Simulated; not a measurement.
**YRu2Si2: pressure against volume**

YRu2Si2, I4/mmm, a = 4.166 Å, c = 9.536 Å. The structure is a COD entry; whether it is the stable form wasn't checked. The program: r2SCAN, PAW, 500 eV, Γ-centred 12×12×12 mesh on 5 atoms, Gaussian smearing 0.10 eV; no spin polarisation. Shape and atoms are relaxed at each volume; pressure is positive in compression.

```
V (Å³/atom) P (GPa)
     14.564        ?
     15.060    18.80
     15.557    11.41
     16.053     5.19
     16.550    -0.02
     17.046    -4.33
     17.543    -7.84
     18.205   -11.44
```

Question: Take V0 = 16.550 Å³/atom, count pressures from its P0 = -0.02 GPa, fit the third-order Birch–Murnaghan form to the other rows, and predict the missing pressure.

Answer: With the Eulerian strain f = ½[(V0/V)^(2/3) − 1] and y = (P − P0)/[3f(1 + 2f)^(5/2)], the form is the line y = B0 + 1.5 B0 (B0′ − 4) f. Rows (f, y): 0.03246, 165.1; 0.02106, 163.2; 0.01027, 160.7; -0.00975, 154.8; -0.01905, 150.8; -0.03078, 145.0. Means f = 0.0007017, y = 156.60; Σ(Δf)² = 0.003005, ΣΔfΔy = 0.9421; the slope is their ratio. y = 156.4 + 313.5 f GPa, so B0 = 156.4 GPa and B0′ = 4 + 2 × (313.5)/(3 × 156.4) = 5.34. At V = 14.564, f = 0.04448, y = 170.34 and P = 28.11 GPa. The run gave 27.54 GPa, so the fit is 0.57 GPa too high, 1.5 % of the span of the series, against an rms of 0.09 GPa on the fitted rows. The row lies outside the fitted range. The points of y bend away from a line: a fourth-order term fitted to them gives P = 27.37 GPa at this row's volume (the line 28.11, the run 27.54).

Wall time of the runs with 5 atoms in the input, where recorded: r2SCAN fixed-volume relaxation (7 runs), 3.3 to 4.8 min each; r2SCAN cell relaxation, 3.8 min. They ran on one thread of Arm Neoverse V1. Launch command: `dft run input.yaml --threads 1 --pin off --max-ram 2560MiB --backend cpu --events-out ev --progress --plain --runs-dir out`. The times give a sense of scale, and aren't a controlled comparison. The hosts were shared, so the times are rough. The program was a development build.
